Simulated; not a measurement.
Free-standing chains of the atoms of InTe, named by their start (strip: triangular double chain, ladder: square double chain); atoms and period are relaxed, and energies count from relaxed bulk InTe (Fm-3m, 29.17 Å³/atom, gap on the mesh 0.00 eV).

Theory: DFT PBEsol, scalar-relativistic, plane waves, PAW.

Plane waves to 420 eV, a k mesh through Γ of 1×1×12 on the computed 2-atom cell and Gaussian smearing (0.05 eV); collinear spin from starting moments 0.5 0.5 μB.

Start (dimerised chain):

```yaml
crystal:
  lattice:
    - [9.00000, 0.00000, 0.00000]
    - [0.00000, 9.30000, 0.00000]
    - [0.00000, 0.00000, 5.54073]
  atoms:
    - { symbol: In, position: [0.50000, 0.50000, 0.00000] }
    - { symbol: Te, position: [0.50000, 0.50000, 0.46500] }
```

Problem. What does the relaxation give?

Solution. The free energy falls by 67 meV/atom.

- excess energy (eV per host atom): 0.844
- period (Å): 5.455
- gap on the mesh (eV): 0
- highest filled level or Fermi level under vacuum (eV): 4.93
- size of the moment (μB per cell): 0.00

Relaxed structure:
```yaml
crystal:
  lattice:
    - [9.00000, 0.00000, 0.00000]
    - [0.00000, 9.30000, 0.00000]
    - [0.00000, 0.00000, 5.45544]
  atoms:
    - { symbol: In, position: [0.50000, 0.50000, 0.98250] }
    - { symbol: Te, position: [0.50000, 0.50000, 0.48250] }
```

Spin-orbit coupling is left out, which matters for the bands of heavy elements.

Each run keeps its start's symmetry and one magnetic start, so lower states can exist.

The run took 61 s on 2 threads of AMD EPYC 7R43 64-Core Processor (Zen 3), with other jobs on the host, peak memory 0.71 GiB.